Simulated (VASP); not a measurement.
Wanted: the native input for a VASP 6.6.1 run.

- Task: single point
- Functional: PBEsol
- Potentials or basis: VASP PAW PBE potentials, release 64 (Mg, Br)
- Cutoff: 520 eV
- k mesh: 6 × 6 × 2
- Occupations: methfessel-paxton, width 0.0680285 eV
- Spin: no spin polarisation
- Dipole correction: no
- Further INCAR settings: ALGO = Normal; EDIFF = 1e-06; NBANDS = 15

The structure of MgBr2 lies in POSCAR:

```
MgBr2
1.0
    3.8574693346      0.0000000000      0.0000000000
   -1.9287346673      3.3406664380      0.0000000000
    0.0000000000      0.0000000000      6.4019221800
Mg Br
1 2
Direct
    0.0000000000      0.0000000000      0.0000000000
    0.3333333333      0.6666666667      0.2334763100
    0.6666666667      0.3333333333      0.7665236900
```

The cell comes from a database or a generator and needn't be the stable form of this composition.

The input as run:

INCAR

```
SYSTEM = MgBr2
PREC     = Accurate       ! precision mode
ENCUT    = 520            ! plane-wave cutoff, eV
EDIFF    = 1E-6           ! SCF threshold, eV
ISMEAR   = 1              ! smearing method
SIGMA    = 0.06802846561497 ! smearing width, eV
LREAL    = .False.        ! projectors in reciprocal space
LASPH    = .True.         ! aspherical terms in the spheres
NELM     = 100            ! most SCF steps
ALGO     = Normal         ! electronic algorithm
ISIF     = 2              ! what is computed and relaxed
LWAVE    = .False.        ! write WAVECAR
LCHARG   = .True.         ! write CHGCAR
GGA      = PS             ! functional
LELF     = .True.         ! ELF
LVHAR    = .True.       
NBANDS   = 15             ! bands
```

KPOINTS

```
regular mesh
0
Gamma
  6 6 2
  0 0 0
```

Potentials or basis: VASP PAW PBE potentials, release 64 (Mg, Br).

Launch:

```console
$ cat potpaw_PBE.64/Mg/POTCAR potpaw_PBE.64/Br/POTCAR > POTCAR
$ mpirun -np 1 vasp_std > vasp.out
```

Results of the run:

```
Pressure               : -0.6 GPa
Largest force          : 0.057 eV/Å
Band gap on the k mesh : 4.20 eV, direct
```

Caveat: the k mesh is coarse (spacing up to 0.49 Å⁻¹), so the values aren't converged; the PAW data sets were made with another functional, which shifts forces and pressure a little; this functional lacks dispersion, which binds the layers, so the pressure and a relaxed spacing across them are unreliable.

It took 15 s on 1 thread of Intel(R) Xeon(R) Platinum 8488C (Sapphire Rapids), with other jobs on the host, peak memory 0.19 GiB.
